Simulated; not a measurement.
**Band structure of HgPd**

```xyz
2
Lattice="3.0300 0.0000 0.0000 0.0000 3.0300 0.0000 0.0000 0.0000 3.6920" Properties=species:S:1:pos:R:3 pbc="T T T"
Hg    0.0000    0.0000    0.0000
Pd    1.5150    1.5150    1.8460
```

Atoms are numbered in the order listed.

The cell comes from COD entry 1537801, which wasn't checked; take it as a given geometry.

Spin polarisation is left out, and whether a magnetic state lies lower isn't shown here.

No spin–orbit coupling, which matters for the heavy atoms here.

The calculation used DFT, r2SCAN, all-electron LAPW, scalar-relativistic.

Settings: a Γ-centred 11×11×9 k mesh, Fermi–Dirac smearing of 0.05 eV, basis error target 0.5 meV/atom, no spin polarisation.

Points in fractions of the reciprocal vectors of this cell: Γ (0, 0, 0), X (0, 0.5, 0), M (0.5, 0.5, 0), Z (0, 0, 0.5), R (0, 0.5, 0.5), A (0.5, 0.5, 0.5). The path runs Γ–X–M–Γ–Z–R–A–Z–X. Energies are in eV from the Fermi level; (×n) counts levels within 4 meV of each other, which need not be degenerate by symmetry.

(1) Metal or insulator at this level of theory?

(2) Tabulate bands 33 to 39, counted from the lowest band of the run, along the path.

Answers

(1) No gap opens: metallic or semimetallic.

(2) 
```
k (1/Å)  point  band 33  band 34  band 35  band 36  band 37  band 38  band 39
   0.00      Γ    -2.98    -1.71    -1.71    -1.60     2.86     8.44     8.44
   0.21           -2.98    -2.02    -1.76    -1.72     3.44     6.87     8.85
   0.41           -2.89    -2.64    -2.02    -1.87     4.52     4.84     9.50
   0.62           -3.21    -2.75    -2.36    -2.01     2.24     6.68     9.60
   0.83           -3.58    -3.05    -2.60    -2.13     0.63     8.76     9.96
   1.04      X    -3.71    -3.69    -2.69    -2.18     0.14    10.47    10.51
   1.24           -3.51    -3.48    -2.45    -2.15     0.16    10.34    10.54
   1.45           -3.04    -2.97    -2.07    -1.92     0.20     9.09    10.61
   1.66           -2.45    -2.42    -1.98    -1.27     0.23     6.61     8.87
   1.87           -2.02    -1.91    -1.62    -0.52     0.15     4.33     7.31
   2.07      M    -1.88    -1.88    -1.02     0.00     0.00     3.21     6.68
   2.37           -2.19    -1.87    -1.73    -1.51     1.26     4.37     8.22
   2.66           -2.77    -2.50    -2.37    -1.85     3.39     4.95     8.47
   2.95           -2.90    -2.88    -2.38    -1.81     5.61     5.69     6.10
   3.25           -2.98    -2.28    -1.85    -1.75     3.92     6.90     7.62
   3.54      Γ    -2.98    -1.71    -1.71    -1.60     2.86     8.44     8.44
   3.71           -3.03    -1.81    -1.81    -1.61     2.02     8.73     8.73
   3.88           -3.20    -2.04    -2.04    -1.66     0.40     9.54     9.54
   4.05           -3.65    -2.31    -2.31    -1.71    -1.04    10.75    10.75
   4.22           -3.99    -2.52    -2.52    -1.82    -1.76    12.18    12.18
   4.39      Z    -4.03    -2.60    -2.60    -2.02    -1.78    13.20    13.20
   4.60           -3.90    -2.50    -2.50    -1.94    -1.79    10.88    12.69
   4.81           -3.54    -2.26    -2.25    -1.83    -1.70     7.94    10.02
   5.01           -2.94    -1.97    -1.94    -1.88    -1.36     5.20     7.56
   5.22           -2.02    -1.91    -1.77    -1.61    -1.00     2.97     5.58
   5.43      R    -1.92    -1.70    -1.57    -1.41    -0.78     1.97     4.72
   5.64           -2.61    -2.56    -1.57    -0.31     0.15     1.92     4.74
   5.84           -3.32    -2.68    -1.56     1.14     1.66     1.78     4.82
   6.05           -3.86    -2.19    -1.46     1.63     2.78     3.39     5.09
   6.26           -4.18    -1.94    -1.18     1.58     4.49     5.24     5.76
   6.46      A    -4.29    -1.90    -1.01     1.60     5.63     5.63     6.77
   6.76           -3.90    -1.97    -1.37     1.37     3.78     4.90     6.11
   7.05           -3.31    -2.23    -2.18     0.26     1.08     5.69     7.46
   7.34           -3.06    -2.89    -2.31    -1.07    -0.72     7.73     9.45
   7.64           -3.76    -2.67    -2.15    -2.02    -1.63    10.50    11.71
   7.93      Z    -4.03    -2.60    -2.60    -2.02    -1.78    13.20    13.20
   8.20           -3.86    -2.54    -2.45    -1.77    -1.58    10.19    12.38
   8.47           -3.37    -2.74    -2.29    -1.74     0.32     6.34    11.75
   8.74           -3.23    -2.69    -2.35    -1.83     2.69     3.58    11.17
   9.00           -3.56    -2.85    -2.55    -2.08     0.68     6.96    10.89
   9.27      X    -3.71    -3.69    -2.69    -2.18     0.14    10.47    10.51
```

The run behind this (2 atoms in its input) took 19 s of wall time on one thread of AMD EPYC 9R45 (Zen 5), with a peak memory of 0.77 GiB. Launch command: `dft run input.yaml --threads 1 --pin off --max-ram 2048MiB --backend cpu --events-out ev --progress --plain --runs-dir out`. The host was shared, and the program was a development build.
